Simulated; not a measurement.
## Relaxation of YAlSi

Theory: DFT PBEsol, scalar-relativistic, plane waves, PAW. Run with 420 eV cutoff, 10×4×6 k-mesh, Gaussian smearing of 0.10 eV, no spin polarisation.

What was changed: biaxial strain in the a-b plane, c and atoms relaxed: -4.0 %.

Command:

```bash
dft run input.yaml --threads 1 --pin off --max-ram 2560MiB --backend cpu --events-out ev --progress --plain --runs-dir out
```

Input:

```yaml
crystal:
  lattice:
    - [3.8174280601, 0.0, 0.0]
    - [0.0, 9.7900755161, 0.0]
    - [0.0, 0.0, 5.8066064663]
  atoms:
    - { symbol: "Y", position: [0.0, 0.3037831797, 0.25] }
    - { symbol: "Y", position: [0.5, 0.1962168203, 0.75] }
    - { symbol: "Y", position: [0.5, 0.8037831797, 0.25] }
    - { symbol: "Y", position: [0.0, 0.6962168203, 0.75] }
    - { symbol: Al, position: [0.0, 0.0, 0.0] }
    - { symbol: Al, position: [0.0, 0.0, 0.5] }
    - { symbol: Al, position: [0.5, 0.5, 0.0] }
    - { symbol: Al, position: [0.5, 0.5, 0.5] }
    - { symbol: Si, position: [0.5, 0.098026896, 0.25] }
    - { symbol: Si, position: [0.0, 0.401973104, 0.75] }
    - { symbol: Si, position: [0.0, 0.598026896, 0.25] }
    - { symbol: Si, position: [0.5, 0.901973104, 0.75] }
basis:
  ecutwfc: 420
kpoints:
  mp_grid: { grid: [10, 4, 6] }
hamiltonian:
  xc: pbesol
scf:
  occupations: { method: gaussian, width: 0.1 }
output:
  forces: true
  stress: true
  eigenvalues: true
relax:
  adjacent_minimum: "off"
  f_tol: 0.008
  max_steps: 40
  cell: { stress_tol: 0.015, fix: [a, b, gamma] }
```

F is the free energy. Steps run on the plane waves of an earlier cell, but the last one, and at times one on the way, on a freshly chosen basis, so a repeated geometry can differ a little in energy. The held parts of the cell keep their stress, so P needn't end at zero.

Steps:

| step | F − F(1) (eV) | largest force component (eV/Å) | V (Å³/atom) | P (GPa) |
| --- | --- | --- | --- | --- |
| 1 | 0.0000 | 0.068 | 18.084 | 6.85 |
| 2 | -0.0021 | 0.057 | 17.814 | 8.45 |
| 3 | -0.0099 | 0.010 | 17.948 | 7.65 |
| 4 | -0.0100 | 0.004 | 17.946 | 7.66 |
| 5 | -0.0097 | 0.004 | 17.946 | 7.66 |

Relaxed structure:

```cif
data_structure
_symmetry_space_group_name_H-M 'P 1'
_symmetry_Int_Tables_number 1
_cell_length_a 3.8174
_cell_length_b 9.7901
_cell_length_c 5.7622
_cell_angle_alpha 90.000
_cell_angle_beta 90.000
_cell_angle_gamma 90.000
_cell_volume 215.35
loop_
_atom_site_label
_atom_site_type_symbol
_atom_site_fract_x
_atom_site_fract_y
_atom_site_fract_z
_atom_site_occupancy
Y1 Y 0.00000 0.30317 0.25000 1
Y2 Y 0.50000 0.19683 0.75000 1
Y3 Y 0.50000 0.80317 0.25000 1
Y4 Y 0.00000 0.69683 0.75000 1
Al1 Al 0.00000 0.00000 0.00000 1
Al2 Al 0.00000 0.00000 0.50000 1
Al3 Al 0.50000 0.50000 0.00000 1
Al4 Al 0.50000 0.50000 0.50000 1
Si1 Si 0.50000 0.09725 0.25000 1
Si2 Si 0.00000 0.40275 0.75000 1
Si3 Si 0.00000 0.59725 0.25000 1
Si4 Si 0.50000 0.90275 0.75000 1
```

Symmetry: Cmcm, No. 63, orthorhombic system. Conventional cell: a = 3.817 Å, b = 9.790 Å, c = 5.762 Å, α = 90.00°, β = 90.00°, γ = 90.00°. Around Y (site symmetry m2m) lie 5 Si at 2.78 to 3.04 Å and 4 Al at 3.07 Å. Around Al (site symmetry 2/m) lie 4 Si at 2.57 Å and 2 Al at 2.88 Å. Si (site symmetry m2m) has 4 Al at 2.57 Å and 3 Y at 2.78 to 2.88 Å as nearest neighbours.

The run converged. Time: 3.1 min on 1 thread of Intel(R) Xeon(R) Platinum 8259CL CPU @ 2.50GHz (Skylake/Cascade Lake), on a shared host, peak memory 0.89 GiB.